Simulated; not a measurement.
## ZnS (Wurtzite-6H): equation of state with RPBE+D3(BJ)

Crystal: ZnS (Wurtzite-6H).

```xyz
12
Lattice="3.8120 0.0000 0.0000 -1.9060 3.3013 0.0000 0.0000 0.0000 18.6900" Properties=species:S:1:pos:R:3 pbc="T T T"
Zn    0.0000    2.2009   15.5749
Zn    1.9060    1.1004    6.2299
Zn    1.9060    1.1004   12.4601
Zn    0.0000    2.2009    3.1151
Zn    0.0000    0.0000    9.3450
Zn    0.0000    0.0000    0.0000
S     0.0000    2.2009   17.9112
S     1.9060    1.1004    8.5662
S     1.9060    1.1004   14.7963
S     0.0000    2.2009    5.4513
S     0.0000    0.0000   11.6812
S     0.0000    0.0000    2.3362
```

```json
{
 "Program": "unnamed code",
 "Task": "equation of state",
 "Functional": "RPBE",
 "Dispersion": "D3(BJ)",
 "Potentials or basis": "built-in PAW",
 "Cutoff": "420 eV",
 "Density cutoff": "1680 eV",
 "k mesh": "8 × 8 × 2",
 "Occupations": "fermi-dirac, width 0.05 eV",
 "Spin": "no spin polarisation"
}
```

- Equilibrium volume: 18.12 Å³/atom (rough: see the caveat)
- Bulk modulus at fixed shape and positions: 85 GPa (rough)

Energy against volume, from the lowest point:
```
volume (Å³/atom)  energy (meV/atom)
          18.424               0.00
          18.816               5.26
          19.208              14.19
          19.600              26.40
          19.992              41.53
          20.384              59.27
          20.776              79.33
```

All runs of the series together: 100 s on 2 threads of Intel(R) Xeon(R) Platinum 8375C CPU @ 2.90GHz (Ice Lake), with other jobs on the host.

Caveat: the potentials were made for another functional, which shifts forces and pressure; the minimum lies near or beyond the end of the volumes run; the cell was scaled at fixed shape and fractional positions, which overstates the stiffness of a crystal with free parameters, most of all of layers and chains.
